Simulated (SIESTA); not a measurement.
Runs of SIESTA 5.4.2 on TiHg. The cell holds a slab with vacuum, 6 atoms: a = 3.009 Å, b = 3.009 Å, c = 25.102 Å, α = 90.00°, β = 90.00°, γ = 90.00°. 

```tsv
level	potentials or basis	gap on the mesh (eV)	largest force (eV/Å)
BLYP	PseudoDojo 0.4 standard (PBE files), DZP (energy shift 0.003 Ry; two zetas on semicore shells)	none	(a)
AM05	PseudoDojo 0.4 standard (PBEsol files), DZP (energy shift 0.003 Ry; two zetas on semicore shells)	none	0.53
PBE	PseudoDojo 0.4 standard (PBE files), DZP (energy shift 0.003 Ry; two zetas on semicore shells)	none	0.28
PW91	PseudoDojo 0.4 standard (PBE files), DZP (energy shift 0.003 Ry; two zetas on semicore shells)	none	0.29
WC	PseudoDojo 0.4 standard (PBEsol files), DZP (energy shift 0.003 Ry; two zetas on semicore shells)	none	(b)
```

Alike in all rows: task band structure; no spin polarisation; cell as given; k mesh 9 × 9 × 1; smearing fermi-dirac 0.05 eV; grid cutoff 800 Ry; energy shift 0.003 Ry.

Question: Fill in the values left out.

Answer: (a) 0.35; (b) 0.52.

Caveats: the valence orbitals were made in a potential fitted to the semicore shell under them, which widens gaps by tenths of an eV or more; spin-orbit coupling is left out, which moves the levels of the heavy elements; the basis of atomic orbitals isn't converged, which shifts pressures, moduli and gaps; the potentials were made for another functional, which shifts forces and pressure (some runs).

A k mesh can miss the band edges, and the runs leave out spin-orbit coupling on Hg.

A gap of «none» marks a metal or a gap under the smearing width.

Wall times with 6 atoms in the input: BLYP band structure, 3.1 min; WC band structure, 3.4 min; PW91 band structure, 3.7 min; PBE band structure, 3.8 min; AM05 band structure, 4 min. They ran on one thread of Arm Neoverse V1. Launch command: `siesta TiHg.fdf > TiHg.out 2>&1`. This isn't a like-for-like benchmark. The hosts were shared with other jobs, which can slow a run.
